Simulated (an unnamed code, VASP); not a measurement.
Ta2C in VASP and in the unnamed code

File INCAR:

```
  PREC = Accurate
  ENCUT = 520
  EDIFF = 1E-7
  ISMEAR = -1
  SIGMA = 0.05
  LREAL = F
  LASPH = T
  NELM = 100
  ALGO = Normal
  ISIF = 2
  LWAVE = F
  LCHARG = F
  GGA = PE
  NBANDS = 20
```

The input KPOINTS:

```
Automatic mesh
0
Gamma
  10 10 6
```

Contents of POSCAR:

```
Ta2C
1.0
    3.1264694736      0.0000000000      0.0000000000
   -1.5632347368      2.7076019883      0.0000000000
    0.0000000000      0.0000000000      4.9791585706
Ta C
2 1
Direct
    0.6666666667      0.3333333333      0.7479900000
    0.3333333333      0.6666666667      0.2520100000
    0.0000000000      0.0000000000      0.0000000000
```

The input input.yaml:

```yaml
crystal:
  lattice:
    - [3.1264694736, 0.0, 0.0]
    - [-1.5632347368, 2.7076019883, 0.0]
    - [0.0, 0.0, 4.9791585706]
  atoms:
    - { symbol: Ta, position: [0.6666666667, 0.3333333333, 0.74799] }
    - { symbol: Ta, position: [0.3333333333, 0.6666666667, 0.25201] }
    - { symbol: C, position: [0.0, 0.0, 0.0] }
hamiltonian:
  xc: pbe
  pseudopotentials: { kind: paw }
kpoints:
  mp_grid: { grid: [10, 10, 6] }
scf:
  occupations: { method: fermi_dirac, width: 0.05 }
output:
  forces: true
  stress: true
  eigenvalues: true
```

Change from the starting cell: volume scaled by 1.02.

Alike in both runs: task single point; functional PBE; k mesh 10 × 10 × 6; occupations fermi-dirac, width 0.05 eV; no spin polarisation.

|  | VASP | unnamed code |
| --- | --- | --- |
| version | VASP 6.6.1 | unnamed code |
| potentials or method | VASP PAW PBE potentials, release 64 (Ta_pv, C) | unnamed-code PAW |
| plane-wave cutoff (eV) | 520 | 420 |
| valence electrons in the cell | 26 | 30 |

|  | VASP | unnamed code | unnamed code less VASP |
| --- | --- | --- | --- |
| gap on the k mesh at the Fermi level (eV) | none | none | - |
| pressure (GPa) | -1.1 | -1.5 | -0.37 |
| largest component of the traceless stress (GPa) | 0.67 | 0.65 | -0.016 |
| rms of the force components (eV/Å) | 0.030 | 0.013 | -0.0164 |

Atom by atom the forces differ by 0.016 eV/Å (rms over components). A gap of «none» marks a metal or a gap that the smearing closes. The functional is the same, so the differences come from potentials, cutoffs and numerics. The two sets of potentials don't hold the same shells in valence.

The runs have no spin-orbit coupling, so splittings on Ta are missing.

Cost of the runs:

|  | VASP | unnamed code |
| --- | --- | --- |
| wall time | not given | 2.3 s |
| run on | 1 core | 1 thread |
| processor | Intel Xeon Platinum 8488C (Sapphire Rapids) | Intel Xeon at 2.3 GHz |
| launch command | `mpirun -np 1 vasp_std > vasp.out` | `dft run input.yaml --threads 1 --pin off --max-ram 3584MiB --backend cpu --events-out ev --progress --plain --runs-dir out` |

Each run was timed once on a host shared with other jobs, which can slow it. A run may also have computed things that aren't shown. The unnamed code was a development build. These times show the scale of the cost.
